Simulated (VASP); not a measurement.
SiO2 (Quartz): relaxation of shape and atoms at fixed volume with PBEsol

The system is SiO2 (Quartz).

```xyz
9
Lattice="4.9161 0.0000 0.0000 -2.4580 4.2574 0.0000 0.0000 0.0000 5.4078" Properties=species:S:1:pos:R:3 pbc="T T T"
Si    0.1484    4.2574    1.8026
Si   -1.3032    2.2572    3.6052
Si    1.1548    2.0002    0.0000
O    -0.3016    1.7574    4.7670
O     1.0868    3.1175    1.1618
O    -0.7853    3.6399    2.9644
O     1.6728    0.6175    0.6408
O     2.1565    2.5000    4.2461
O     3.5449    1.1399    2.4435
```

The cell isn't the ideal one: a relaxed cell with its volume scaled by 0.98.

```yaml
Program: VASP 6.6.1
Task: relaxation of shape and atoms at fixed volume
Functional: PBEsol
Potentials_or_basis: VASP PAW PBE potentials, release 64 (Si, O)
Cutoff: 600 eV
k_mesh: 6 × 6 × 5
Occupations: gaussian, width 0.03 eV
Spin: no spin polarisation
Further_INCAR_settings: ALGO = Fast; EDIFF = 1e-07; IBRION = 2; EDIFFG = -0.01; NSW = 40; ISIF = 4
```

```yaml
Energy_gained_by_relaxing: 2.6 meV/atom
Ionic_steps: 8
Pressure_after_relaxing: 0.7 GPa
Largest_force_after_relaxing: 0.007 eV/Å
Band_gap_on_the_k_mesh: 5.76 eV, indirect (least direct gap 6.05 eV)
```

Forces on the atoms (eV/Å):
```
Si  -0.007  0.000  0.000
Si   0.004 -0.006  0.000
Si   0.004  0.006  0.000
O   -0.005  0.001  0.001
O    0.002 -0.005  0.001
O    0.003  0.004  0.001
O    0.003 -0.004 -0.001
O   -0.005 -0.001 -0.001
O    0.002  0.005 -0.001
```

Stress tensor (GPa, compression positive):
```
0.74 0.00 0.00
0.00 0.74 0.00
0.00 0.00 0.60
```

Step by step:
| step | energy change (eV) | largest force (eV/Å) | pressure (GPa) |
| --- | --- | --- | --- |
| 1 | 0.0000 | 0.2289 | 3.97 |
| 2 | -0.0116 | 0.1265 | 2.90 |
| 3 | -0.0161 | 0.0818 | 1.70 |
| 4 | -0.0189 | 0.0631 | 1.46 |
| 5 | -0.0227 | 0.0651 | 0.74 |
| 6 | -0.0184 | 0.3278 | 0.63 |
| 7 | -0.0230 | 0.0480 | 0.71 |
| 8 | -0.0235 | 0.0075 | 0.69 |

Final structure:
```cif
data_structure
_symmetry_space_group_name_H-M 'P 1'
_symmetry_Int_Tables_number 1
_cell_length_a 4.9103
_cell_length_b 4.9103
_cell_length_c 5.4205
_cell_angle_alpha 90.000
_cell_angle_beta 90.000
_cell_angle_gamma 120.000
_cell_volume 113.19
loop_
_atom_site_label
_atom_site_type_symbol
_atom_site_fract_x
_atom_site_fract_y
_atom_site_fract_z
_atom_site_occupancy
Si1 Si 0.53356 0.00000 0.33333 1
Si2 Si 0.00000 0.53356 0.66667 1
Si3 Si 0.46644 0.46644 0.00000 1
O1 O 0.13771 0.41100 0.88588 1
O2 O 0.58900 0.72671 0.21921 1
O3 O 0.27329 0.86229 0.55255 1
O4 O 0.41100 0.13771 0.11412 1
O5 O 0.72671 0.58900 0.78078 1
O6 O 0.86229 0.27329 0.44745 1
```

Levels at points of the mesh, in eV from the valence-band top:
```
           k point  band 22  band 23  band 24  band 25  band 26  band 27
(0.00, 0.00, 0.00)    -0.78    -0.29    -0.29     5.76     9.07     9.07
(0.50, 0.00, 0.00)    -0.73    -0.27    -0.04     8.03     8.80     9.40
```

Run time: 90 s on 4 MPI ranks on Intel(R) Xeon(R) 6975P-C (Granite Rapids) (shared host), peak memory 0.3 GiB a rank.

Caveat: the PAW data sets were made with another functional, which shifts forces and pressure a little; an odd mesh through Γ misses points on the zone boundary, where band edges often lie.
